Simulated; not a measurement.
# A bilayer of two VS₂ sheets: two sheets slid over each other, part 2 of 3

A grid of calculations on a bilayer of two VS₂ sheets (6 atoms in the cell), to see where the energy is lowest and how it rises around there.

DFT PBE+D3(BJ), scalar-relativistic, plane waves, PAW.

### 6 Variant: hubbard.sites [{species: V, l: d, u_eff: 4.0}], hubbard.double_counting fll, lower_state_search standard

input.yaml

```yaml
crystal:
  lattice:
    - [3.1403773853, 0.0, 0.0]
    - [-1.5701886926, 2.7196465931, 0.0]
    - [0.0, 0.0, 23.4064131224]
  atoms:
    - { symbol: S, position: [0.6666666667, 0.3333333333, 0.1922550019] }
    - { symbol: V, position: [0.0, 0.0, 0.2553404167] }
    - { symbol: S, position: [0.3333333333, 0.6666666667, 0.3184258315] }
    - { symbol: S, position: [0.6666666667, 1.3333333333, 0.4760749331] }
    - { symbol: V, position: [0.0, 1.0, 0.5391603479] }
    - { symbol: S, position: [0.3333333333, 1.6666666667, 0.6022457627] }
basis:
  ecutwfc: 420
kpoints:
  mp_grid: { grid: [12, 12, 1] }
hamiltonian:
  xc: pbe
  dispersion: d3bj
  hubbard: { sites: [{ species: V, l: d, u_eff: 4.0 }], double_counting: fll }
scf:
  occupations: { method: gaussian, width: 0.1 }
  lower_state_search: standard
output:
  forces: true
  eigenvalues: true
efield:
  axis: 3
  dipole_correction: true
  ramp_width: 0.04
```

Command:

```console
> dft run input.yaml --threads 1 --pin off --max-ram 3072MiB --backend cpu --events-out ev --progress --plain --runs-dir out
```

What it wrote:

```text
Warning: RAYON_NUM_THREADS=1 ignored (pool sized by the plan → 1); use --threads N
S: projections on atomic orbitals take those of the free atom [Ne] 3s2 3p4, of charge +0.00 (hamiltonian.pseudopotentials.projection_atoms); the dataset's partial waves leave at most 1.6e-7 of an orbital's norm unspanned inside its sphere
V: projections on atomic orbitals take those of the free atom [Ne] 3s2 3p6 3d3 4s2, of charge +0.00 (hamiltonian.pseudopotentials.projection_atoms); the dataset's partial waves leave at most 5.8e-7 of an orbital's norm unspanned inside its sphere
Engine: dft, aarch64-unknown-linux-gnu
Pseudopotentials: kind: paw
Pseudopotential: S, paw, valence charge 6, recommended cutoff 420 eV (normal), S.paw
Pseudopotential: V, paw, valence charge 13, recommended cutoff 420 eV (normal), V.paw
Functional definition: PBE
  parameter kappa = 0.804
  parameter beta = 0.06672455060314922
  exchange = pbe_x(kappa = kappa, mu = beta*pi^2/3)
  correlation = pbe_c(beta = beta)
Crystal: 6 atoms, lattice volume = 199.908 Å³
Basis set: ecut = 420 eV, 3883 PW (Γ), exchange–correlation on 48×48×320 points (8 copies of the dense FFT grid, shifted against one another)
Bands: 31, of which v1, the nominal top of the filled ones, is band 25 counted from 1 (24 counted from 0)
Symmetry: 6 space group operations
k-points: 19 of 144 (time reversal used)
Non-local potential: S, projectors of the file, l = 0: 2, l = 1: 2, l = 2: 2
Non-local potential: V, projectors of the file, l = 0: 3, l = 1: 2, l = 2: 3, l = 3: 1
PAW form: soft (Blöchl's): semilocal exchange-correlation on the pseudo side does not see the compensation charge
PAW one-centre angular grid: S, 110 points (default); XC on 64 Gauss nodes
PAW one-centre angular grid: V, 590 points (default); XC on 64 Gauss nodes
Initial density: superposition of atomic densities (neutral atoms: chi_scale 0, normalization atom)
Initial wavefunctions: pseudopotential atomic-orbital guess
Functional: x = pbe(κ = 0.804, μ = 0.2195149727645171), c = pbe(β = 0.06672455060314922)
SCF iter   1: F=—  HF=-9432.429498 eV  |F-HF|=—  |Δ(HF+E_count)|=         —  Δρ=6.19e-2  dr2=8.67e0  ethr=3.10e-3  p=-0.000 e·Å  D=-2.81e-7 V/Å  ΔV_dip=0.00 eV  dr2_dipole=3.66e-6  V_vac-E_F(+/−)=6.40/6.40 eV  ⟨swp⟩=8.4  Hψ=2989  notcnv=0
efield: sawtooth ramp at fractional position 0.8773 (placed from the atoms, in the widest stretch of the axis that holds none; the zero of the levels goes with the place), width 0.0400; the density the first Hamiltonian is built on has a dipole p = -0.000 e·Å; the dipole correction subtracts the counter field D = -2.81e-7 V/Å, which shifts the + side's vacuum level by +0.00 eV against the − side's; the planar-averaged density in the ramp window peaks in size at 8.6e-7 e/Å³
preconditioner: auto → LDOS  [metal: Δε(μ)=0.065 eV  Ē_g=7.499 eV  σ=0.100 eV  W_gap=0.35  n_scr=16 (ndim 8)  ℏωp=15.3 eV  f_vac=0.443  D(μ)=4.31/eV (n_scr^D=14)  β→1.0]
SCF iter   2: F=—  HF=-9431.342217 eV  |F-HF|=—  |Δ(HF+E_count)|=    1.09e0  Δρ=6.36e-2  dr2=8.56e0  ethr=3.10e-3  p=-0.000 e·Å  D=-2.65e-5 V/Å  ΔV_dip=0.00 eV  dr2_dipole=2.66e-2  V_vac-E_F(+/−)=6.14/6.14 eV  ⟨swp⟩=3.5  Hψ=1523  notcnv=0  defer=17
SCF iter   3: F=—  HF=-9430.883024 eV  |F-HF|=—  |Δ(HF+E_count)|=   4.59e-1  Δρ=1.46e-2  dr2=3.69e-1  ethr=3.10e-3  p=-0.002 e·Å  D=-1.92e-3 V/Å  ΔV_dip=0.05 eV  dr2_dipole=7.87e-3  V_vac-E_F(+/−)=5.87/5.83 eV  ⟨swp⟩=2.8  Hψ=1245  notcnv=0  defer=18
SCF iter   4: F=—  HF=-9430.931245 eV  |F-HF|=—  |Δ(HF+E_count)|=   4.82e-2  Δρ=9.86e-3  dr2=3.12e-1  ethr=7.37e-4  p=-0.001 e·Å  D=-9.31e-4 V/Å  ΔV_dip=0.02 eV  dr2_dipole=4.60e-2  V_vac-E_F(+/−)=5.55/5.53 eV  ⟨swp⟩=2.4  Hψ=949  notcnv=0  defer=19
SCF iter   5: F=—  HF=-9430.929070 eV  |F-HF|=—  |Δ(HF+E_count)|=   2.18e-3  Δρ=4.53e-3  dr2=4.72e-2  ethr=6.24e-4  p=-0.001 e·Å  D=-9.14e-4 V/Å  ΔV_dip=0.02 eV  dr2_dipole=5.73e-3  V_vac-E_F(+/−)=5.41/5.39 eV  ⟨swp⟩=2.0  Hψ=794  notcnv=0  defer=19
SCF iter   6: F=—  HF=-9430.938823 eV  |F-HF|=—  |Δ(HF+E_count)|=   9.75e-3  Δρ=3.23e-3  dr2=2.22e-2  ethr=9.45e-5  p=-0.001 e·Å  D=-5.23e-4 V/Å  ΔV_dip=0.01 eV  dr2_dipole=2.43e-3  V_vac-E_F(+/−)=5.28/5.27 eV  ⟨swp⟩=2.1  Hψ=902  notcnv=0  defer=19
SCF iter   7: F=—  HF=-9430.941090 eV  |F-HF|=—  |Δ(HF+E_count)|=   2.27e-3  Δρ=1.78e-3  dr2=5.18e-3  ethr=4.44e-5  p=-0.000 e·Å  D=-1.74e-4 V/Å  ΔV_dip=0.00 eV  dr2_dipole=9.62e-4  V_vac-E_F(+/−)=5.30/5.29 eV  ⟨swp⟩=1.7  Hψ=691  notcnv=0  defer=18
SCF iter   8: F=—  HF=-9430.942650 eV  |F-HF|=—  |Δ(HF+E_count)|=   1.56e-3  Δρ=1.18e-3  dr2=3.11e-3  ethr=1.04e-5  p=0.000 e·Å  D=8.78e-5 V/Å  ΔV_dip=-0.00 eV  dr2_dipole=3.14e-4  V_vac-E_F(+/−)=5.29/5.29 eV  ⟨swp⟩=2.1  Hψ=954  notcnv=0  defer=18
SCF iter   9: F=—  HF=-9430.942698 eV  |F-HF|=—  |Δ(HF+E_count)|=   4.82e-5  Δρ=6.72e-4  dr2=9.91e-4  ethr=6.22e-6  p=0.000 e·Å  D=3.58e-5 V/Å  ΔV_dip=-0.00 eV  dr2_dipole=1.46e-4  V_vac-E_F(+/−)=5.29/5.29 eV  ⟨swp⟩=1.5  Hψ=653  notcnv=0  defer=18
SCF iter  10: F=—  HF=-9430.942790 eV  |F-HF|=—  |Δ(HF+E_count)|=   9.20e-5  Δρ=2.71e-4  dr2=4.33e-4  ethr=1.98e-6  p=-0.000 e·Å  D=-6.82e-5 V/Å  ΔV_dip=0.00 eV  dr2_dipole=1.55e-4  V_vac-E_F(+/−)=5.28/5.28 eV  ⟨swp⟩=2.2  Hψ=787  notcnv=0  defer=18
SCF iter  11: F=—  HF=-9430.942817 eV  |F-HF|=—  |Δ(HF+E_count)|=   2.75e-5  Δρ=1.99e-4  dr2=1.77e-4  ethr=8.66e-7  p=0.000 e·Å  D=7.99e-6 V/Å  ΔV_dip=-0.00 eV  dr2_dipole=4.59e-5  V_vac-E_F(+/−)=5.28/5.28 eV  ⟨swp⟩=1.1  Hψ=582  notcnv=0  defer=18
SCF iter  12: F=—  HF=-9430.942821 eV  |F-HF|=—  |Δ(HF+E_count)|=   3.48e-6  Δρ=5.71e-5  dr2=6.06e-6  ethr=3.54e-7  p=0.000 e·Å  D=3.94e-6 V/Å  ΔV_dip=-0.00 eV  dr2_dipole=3.10e-7  V_vac-E_F(+/−)=5.28/5.28 eV  ⟨swp⟩=1.3  Hψ=608  notcnv=0  defer=18
SCF iter  13: F=—  HF=-9430.942743 eV  |F-HF|=—  |Δ(HF+E_count)|=   7.80e-5  Δρ=4.41e-5  dr2=1.51e-5  ethr=1.21e-8  p=0.000 e·Å  D=1.58e-6 V/Å  ΔV_dip=-0.00 eV  dr2_dipole=5.15e-6  V_vac-E_F(+/−)=5.28/5.28 eV  ⟨swp⟩=2.5  Hψ=1035  notcnv=0  defer=18
SCF iter  14: F=—  HF=-9430.942744 eV  |F-HF|=—  |Δ(HF+E_count)|=   8.84e-7  Δρ=1.36e-5  dr2=4.55e-7  ethr=1.21e-8  p=0.000 e·Å  D=2.23e-6 V/Å  ΔV_dip=-0.00 eV  dr2_dipole=1.17e-7  V_vac-E_F(+/−)=5.28/5.28 eV  ⟨swp⟩=1.2  Hψ=576  notcnv=0  defer=18
SCF iter  15: F=—  HF=-9430.942744 eV  |F-HF|=—  |Δ(HF+E_count)|=   4.81e-7  Δρ=6.80e-6  dr2=1.33e-7  ethr=9.09e-10  p=0.000 e·Å  D=1.82e-6 V/Å  ΔV_dip=-0.00 eV  dr2_dipole=2.18e-8  V_vac-E_F(+/−)=5.28/5.28 eV  ⟨swp⟩=1.7  Hψ=670  notcnv=0  defer=18
SCF iter  16: F=-9430.942744 eV  HF=-9430.942744 eV  |F-HF|=2.41e-8  |Δ(HF+E_count)|=   1.67e-7  Δρ=1.70e-6  dr2=2.79e-9  ethr=2.00e-10  p=-0.000 e·Å  D=-1.46e-7 V/Å  ΔV_dip=0.00 eV  dr2_dipole=6.28e-12  V_vac-E_F(+/−)=5.28/5.28 eV  ⟨swp⟩=11.3  Hψ=2538  notcnv=0
SCF 1 converged in 16 iterations: F = -9430.942744 eV  dr2 = 2.79e-9
SCF converged after 16 iterations
Free energy (F): -9430.942744 eV
Harris-Foulkes:  -9430.942744 eV  (|F-HF|=2.41e-8)
Internal energy: -9430.924733 eV  (E = F + TS)
E sigma→0 (E₀):  -9430.933739 eV
Entropy (-TS):   -0.018012 eV (-3.002 meV/atom)
Fermi energy:    2.287278 eV
Dipole field:    D = -0.000004 V/Å  (p = -0.000004 e·Å, saw-weighted, corrected)
Work function:   Φ+ = 5.2838 eV   Φ− = 5.2837 eV
Levels:          The Fermi level and band energies are counted from a zero that moves with the ramp; work functions are not
--- Per-component energies (eV) ---
  E_band       = -806.597915
  E_kinetic    = 1101.436385
  E_local      = -28570.200194  (includes V_loc(G=0)·N_el)
  E_nonlocal   = 18.796082
  E_hartree    = 13866.667078
  E_xc         = -651.020497
  E_vxc        = -682.718212  (∫ρ·V_xc dr)
  E_hubbard    = 9.155351  (on-site DFT+U / exact-exchange correction)
  E_vhub       = 3.113961  (the Hubbard potential's part of the band-sum identity)
  E_paw        = -4623.687594  (= ΣΔE_a)
  E_vpaw       = -410.357869  (= ΣTr[D̂ρ^β])
  E_aug_tail   = 0.000524  (compensation charges beyond the density's cutoff)
  E_efield     = 0.000000  (sawtooth field / dipole correction)
  E_vefield    = 0.000000  (∫n·V_field dr)
  E_ewald      = 9419.936604
  E_disp       = -2.008472  (pairwise vdW)
  E_smearing   = -0.018012  (= −TS)
  E_closure    = 0.000000  (closes the sum)
  Σ components = -9430.942744   (vs F -9430.942744, Δ=0.00e0)
--- Forces (eV/Å), atoms counted from 1 ---
  atom   1  S      0.00000000     0.00000000    -0.01471229
  atom   2  V      0.00000000    -0.00000000     0.06823860
  atom   3  S     -0.00000000     0.00000000     0.07257241
  atom   4  S      0.00000000     0.00000000    -0.07258359
  atom   5  V     -0.00000000     0.00000000    -0.06822828
  atom   6  S     -0.00000000     0.00000000     0.01471777
  max |Σ_I F_I| component: 4.61e-6 eV/Å
--- Band table (eV; the first three rows and the last of 19) ---
  k-point 0: bands = ["-63.0399", "-63.0399", "-36.8360", "-36.8360", "-36.8360", "-36.8360", "-36.8095", "-36.8095", "-12.5120", "-12.4765", "-11.2966", "-11.2366", "-3.5174", "-3.2370", "-0.5008", "-0.5008", "-0.4991", "-0.4991", "-0.4226", "0.1476", "1.9132", "1.9132", "1.9136", "1.9136", "2.5762", "2.6591", "2.6591", "2.6701", "2.6701", "2.8387", "5.5957"]
  k-point 1: bands = ["-63.0388", "-63.0388", "-36.8469", "-36.8469", "-36.8385", "-36.8385", "-36.8074", "-36.8074", "-12.4048", "-12.3694", "-11.2359", "-11.1776", "-3.4021", "-3.1242", "-1.0869", "-0.9345", "-0.4865", "-0.4840", "0.0725", "0.4695", "1.3689", "1.3784", "1.6042", "1.6090", "2.3337", "2.3975", "2.9314", "2.9410", "2.9702", "3.1677", "5.2318"]
  k-point 2: bands = ["-63.0358", "-63.0357", "-36.8767", "-36.8767", "-36.8454", "-36.8454", "-36.8016", "-36.8016", "-12.0943", "-12.0597", "-11.0632", "-11.0099", "-3.0712", "-2.8030", "-1.7120", "-1.5765", "-0.4794", "-0.4751", "0.0698", "0.1033", "0.4182", "0.7463", "1.1805", "1.1891", "2.1553", "2.2012", "3.2481", "3.2541", "3.2658", "3.4556", "4.6315"]
  k-point 18: bands = ["-63.0205", "-63.0205", "-36.9481", "-36.9481", "-36.9481", "-36.9481", "-36.7741", "-36.7741", "-10.0038", "-10.0038", "-9.9940", "-9.9939", "-2.9105", "-2.9105", "-2.8911", "-2.8911", "-2.7228", "-2.6810", "-1.4323", "-1.3645", "-0.8458", "-0.8458", "-0.8078", "-0.8078", "3.1484", "3.1484", "3.2173", "3.2173", "3.6234", "3.6238", "4.8283"]
Occupation matrices written to <dir>
```

It took 29 s on 1 thread of Arm Neoverse N1, shared host; peak memory 0.46 GiB.

```
    run     ending                                        energy change  gap (eV)  force (eV/Å)  cycles  time
 step 5  converged                                                    0      0.00          0.10       7  23 s
variant  converged  +1.55 eV/atom (U changed: no physical gain or loss)      0.00          0.07      16  29 s
```

Changing the Hubbard U and search for lower states moves the energy by +1.55 eV/atom, and the largest force goes from 0.10 to 0.07 eV/Å. The U term adds an energy of its own, so the shift says nothing about which run is better.

### 7 The run at (4/6, 2/6) of the map's two axes

input.yaml

```yaml
crystal:
  lattice:
    - [3.1403773853, 0.0, 0.0]
    - [-1.5701886926, 2.7196465931, 0.0]
    - [0.0, 0.0, 23.4064131224]
  atoms:
    - { symbol: S, position: [0.6666666667, 0.3333333333, 0.1922550019] }
    - { symbol: V, position: [0.0, 0.0, 0.2553404167] }
    - { symbol: S, position: [0.3333333333, 0.6666666667, 0.3184258315] }
    - { symbol: S, position: [1.0, 1.0, 0.4760749331] }
    - { symbol: V, position: [0.3333333333, 0.6666666667, 0.5391603479] }
    - { symbol: S, position: [0.6666666667, 1.3333333333, 0.6022457627] }
basis:
  ecutwfc: 420
kpoints:
  mp_grid: { grid: [12, 12, 1] }
hamiltonian:
  xc: pbe
  dispersion: d3bj
scf:
  occupations: { method: gaussian, width: 0.1 }
output:
  forces: true
  eigenvalues: true
efield:
  axis: 3
  dipole_correction: true
  ramp_width: 0.04
```

Command:

```console
> dft run input.yaml --threads 1 --pin off --max-ram 3072MiB --backend cpu --events-out ev --progress --plain --runs-dir out
```

What it wrote (excerpt; [...] marks lines left out):

```text
[...]
SCF converged after 7 iterations
Free energy (F): -9440.273019 eV
[...]
E sigma→0 (E₀):  -9440.263019 eV
Entropy (-TS):   -0.020001 eV (-3.334 meV/atom)
Fermi energy:    2.047732 eV
Dipole field:    D = -0.000107 V/Å  (p = -0.000119 e·Å, saw-weighted, corrected)
Work function:   Φ+ = 5.4929 eV   Φ− = 5.4904 eV
Levels:          The Fermi level and band energies are counted from a zero that moves with the ramp; work functions are not
[...]
--- Forces (eV/Å), atoms counted from 1 ---
  atom   1  S      0.00000000    -0.00000000    -0.00860897
  atom   2  V      0.00000000    -0.00000000     0.09267493
  atom   3  S     -0.00000000     0.00000000     0.05289789
  atom   4  S      0.00000000    -0.00000000    -0.05291031
  atom   5  V     -0.00000000     0.00000000    -0.09265441
  atom   6  S     -0.00000000     0.00000000     0.00861295
[...]
--- Band table (eV; the first three rows and the last of 19) ---
[...]
```

It took 16 s on 1 thread of Arm Neoverse N1, shared host; peak memory 0.4 GiB.

Read from this run: work function 5.49 eV.

### 8 The run at (1/6, 2/6) of the map's two axes

input.yaml, as its differences from that of step 7:

```diff
@@ -9,5 +9,5 @@
     - { symbol: S, position: [0.3333333333, 0.6666666667, 0.3184258315] }
-    - { symbol: S, position: [1.0, 1.0, 0.4760749331] }
-    - { symbol: V, position: [0.3333333333, 0.6666666667, 0.5391603479] }
-    - { symbol: S, position: [0.6666666667, 1.3333333333, 0.6022457627] }
+    - { symbol: S, position: [0.5, 1.0, 0.4760749331] }
+    - { symbol: V, position: [-0.1666666667, 0.6666666667, 0.5391603479] }
+    - { symbol: S, position: [0.1666666667, 1.3333333333, 0.6022457627] }
 basis:
```

Command:

```console
> dft run input.yaml --threads 1 --pin off --max-ram 3072MiB --backend cpu --events-out ev --progress --plain --runs-dir out
```

What it wrote:

```text
Warning: RAYON_NUM_THREADS=1 ignored (pool sized by the plan → 1); use --threads N
[... 9 set-up lines as earlier in the session ...]
Crystal: 6 atoms, lattice volume = 199.908 Å³
Basis set: ecut = 420 eV, 3883 PW (Γ), exchange–correlation on 48×48×320 points (8 copies of the dense FFT grid, shifted against one another)
Bands: 31, of which v1, the nominal top of the filled ones, is band 25 counted from 1 (24 counted from 0)
Symmetry: 2 space group operations
k-points: 43 of 144 (time reversal used)
[... 8 set-up lines as earlier in the session ...]
SCF iter   1: F=—  HF=-9440.267482 eV  |F-HF|=—  |Δ(HF+E_count)|=         —  Δρ=3.44e-3  dr2=3.01e-2  ethr=1.77e-3  p=0.000 e·Å  D=6.64e-6 V/Å  ΔV_dip=-0.00 eV  dr2_dipole=5.64e-7  V_vac-E_F(+/−)=5.54/5.54 eV  ⟨swp⟩=8.0  Hψ=6528  notcnv=0
efield: sawtooth ramp at fractional position 0.8773 (placed from the atoms, in the widest stretch of the axis that holds none; the zero of the levels goes with the place), width 0.0400; the density the first Hamiltonian is built on has a dipole p = 0.000 e·Å; the dipole correction subtracts the counter field D = 6.64e-6 V/Å, which shifts the + side's vacuum level by -0.00 eV against the − side's; the planar-averaged density in the ramp window peaks in size at 7.1e-5 e/Å³
preconditioner: auto → LDOS  [metal: Δε(μ)=0.026 eV  Ē_g=6.666 eV  σ=0.100 eV  W_gap=0.15  n_scr=16 (ndim 8)  ℏωp=15.3 eV  f_vac=0.457  D(μ)=3.96/eV (n_scr^D=14)  β→1.0]
SCF iter   2: F=—  HF=-9440.270927 eV  |F-HF|=—  |Δ(HF+E_count)|=   3.44e-3  Δρ=2.65e-3  dr2=1.75e-2  ethr=6.02e-5  p=-0.000 e·Å  D=-5.83e-5 V/Å  ΔV_dip=0.00 eV  dr2_dipole=1.88e-6  V_vac-E_F(+/−)=5.53/5.53 eV  ⟨swp⟩=2.8  Hψ=3072  notcnv=0  defer=41
SCF iter   3: F=—  HF=-9440.268363 eV  |F-HF|=—  |Δ(HF+E_count)|=   2.56e-3  Δρ=1.10e-3  dr2=2.89e-3  ethr=3.51e-5  p=0.000 e·Å  D=3.61e-5 V/Å  ΔV_dip=-0.00 eV  dr2_dipole=8.86e-6  V_vac-E_F(+/−)=5.50/5.50 eV  ⟨swp⟩=2.1  Hψ=2039  notcnv=0  defer=41
SCF iter   4: F=—  HF=-9440.268093 eV  |F-HF|=—  |Δ(HF+E_count)|=   2.70e-4  Δρ=2.36e-4  dr2=1.45e-4  ethr=5.78e-6  p=0.000 e·Å  D=2.03e-5 V/Å  ΔV_dip=-0.00 eV  dr2_dipole=1.29e-6  V_vac-E_F(+/−)=5.50/5.50 eV  ⟨swp⟩=2.5  Hψ=1825  notcnv=0  defer=41
SCF iter   5: F=—  HF=-9440.268084 eV  |F-HF|=—  |Δ(HF+E_count)|=   8.89e-6  Δρ=5.81e-5  dr2=8.83e-6  ethr=2.90e-7  p=-0.000 e·Å  D=-4.07e-6 V/Å  ΔV_dip=0.00 eV  dr2_dipole=2.41e-7  V_vac-E_F(+/−)=5.49/5.49 eV  ⟨swp⟩=2.2  Hψ=2050  notcnv=0  defer=41
SCF iter   6: F=—  HF=-9440.268074 eV  |F-HF|=—  |Δ(HF+E_count)|=   9.89e-6  Δρ=1.32e-5  dr2=4.69e-7  ethr=1.77e-8  p=0.000 e·Å  D=3.03e-6 V/Å  ΔV_dip=-0.00 eV  dr2_dipole=1.64e-8  V_vac-E_F(+/−)=5.49/5.49 eV  ⟨swp⟩=2.1  Hψ=2191  notcnv=0  defer=41
SCF iter   7: F=-9440.268075 eV  HF=-9440.268075 eV  |F-HF|=5.52e-8  |Δ(HF+E_count)|=   2.52e-7  Δρ=3.18e-6  dr2=2.16e-8  ethr=2.00e-10  p=0.000 e·Å  D=3.17e-8 V/Å  ΔV_dip=-0.00 eV  dr2_dipole=5.13e-9  V_vac-E_F(+/−)=5.49/5.49 eV  ⟨swp⟩=11.0  Hψ=6462  notcnv=0
SCF 1 converged in 7 iterations: F = -9440.268075 eV  dr2 = 2.16e-8
SCF converged after 7 iterations
Free energy (F): -9440.268075 eV
Harris-Foulkes:  -9440.268075 eV  (|F-HF|=5.52e-8)
Internal energy: -9440.248250 eV  (E = F + TS)
E sigma→0 (E₀):  -9440.258162 eV
Entropy (-TS):   -0.019824 eV (-3.304 meV/atom)
Fermi energy:    2.049870 eV
Dipole field:    D = -0.000096 V/Å  (p = -0.000106 e·Å, saw-weighted, corrected)
Work function:   Φ+ = 5.4950 eV   Φ− = 5.4927 eV
Levels:          The Fermi level and band energies are counted from a zero that moves with the ramp; work functions are not
--- Per-component energies (eV) ---
  E_band       = -802.177043
  E_kinetic    = 1101.485467
  E_local      = -28579.576525  (includes V_loc(G=0)·N_el)
  E_nonlocal   = 19.888001
  E_hartree    = 13875.190078
  E_xc         = -650.564256
  E_vxc        = -682.155986  (∫ρ·V_xc dr)
  E_paw        = -4624.734382  (= ΣΔE_a)
  E_vpaw       = -412.190178  (= ΣTr[D̂ρ^β])
  E_aug_tail   = 0.000529  (compensation charges beyond the density's cutoff)
  E_efield     = 0.000000  (sawtooth field / dipole correction)
  E_vefield    = 0.000000  (∫n·V_field dr)
  E_ewald      = 9420.070848
  E_disp       = -2.008009  (pairwise vdW)
  E_smearing   = -0.019824  (= −TS)
  E_closure    = 0.000000  (closes the sum)
  Σ components = -9440.268075   (vs F -9440.268075, Δ=0.00e0)
--- Forces (eV/Å), atoms counted from 1 ---
  atom   1  S     -0.00000000    -0.00065202    -0.01595660
  atom   2  V     -0.00000000    -0.00210725     0.10772183
  atom   3  S     -0.00000000    -0.00656654     0.02891905
  atom   4  S      0.00000000     0.00656660    -0.02892594
  atom   5  V      0.00000000     0.00210738    -0.10770507
  atom   6  S      0.00000000     0.00065187     0.01595701
  max |Σ_I F_I| component: 1.03e-5 eV/Å
--- Band table (eV; the first three rows and the last of 43) ---
  k-point 0: bands = ["-62.6532", "-62.6532", "-36.4703", "-36.4703", "-36.4702", "-36.4702", "-36.4237", "-36.4236", "-12.5105", "-12.4722", "-11.3164", "-11.2535", "-3.6509", "-3.3742", "-0.6539", "-0.6535", "-0.6527", "-0.6517", "-0.4554", "0.1330", "1.9763", "1.9766", "1.9769", "1.9770", "2.0778", "2.3563", "2.6359", "2.6400", "2.6445", "2.6485", "5.5375"]
  k-point 1: bands = ["-62.6520", "-62.6520", "-36.4815", "-36.4815", "-36.4728", "-36.4728", "-36.4215", "-36.4215", "-12.4039", "-12.3656", "-11.2573", "-11.1961", "-3.5323", "-3.2572", "-1.1932", "-1.0588", "-0.6233", "-0.6205", "-0.0095", "0.4264", "1.3740", "1.3806", "1.6320", "1.6374", "2.0307", "2.1851", "2.8180", "2.9232", "2.9326", "2.9348", "5.1650"]
  k-point 2: bands = ["-62.6487", "-62.6487", "-36.5122", "-36.5121", "-36.4799", "-36.4799", "-36.4155", "-36.4155", "-12.0953", "-12.0576", "-11.0889", "-11.0325", "-3.1926", "-2.9241", "-1.8192", "-1.6921", "-0.5660", "-0.5614", "0.0128", "0.0828", "0.4039", "0.7099", "1.1672", "1.1758", "1.9206", "2.0108", "3.0136", "3.1755", "3.2188", "3.2330", "4.5948"]
  k-point 42: bands = ["-62.6352", "-62.6352", "-36.6044", "-36.6044", "-36.5409", "-36.5409", "-36.3911", "-36.3911", "-10.4190", "-10.3843", "-10.2474", "-10.2182", "-3.0936", "-3.0699", "-2.9283", "-2.8753", "-1.5521", "-1.5501", "-1.3491", "-1.2714", "-1.2498", "-1.0922", "-0.4223", "-0.2642", "2.6366", "2.6786", "2.8814", "2.9851", "3.5066", "3.5095", "4.2565"]
```

It took 34 s on 1 thread of Arm Neoverse N1, shared host; peak memory 0.49 GiB.

Read from this run: work function 5.49 eV.

(Continued in part 3 of 3.)
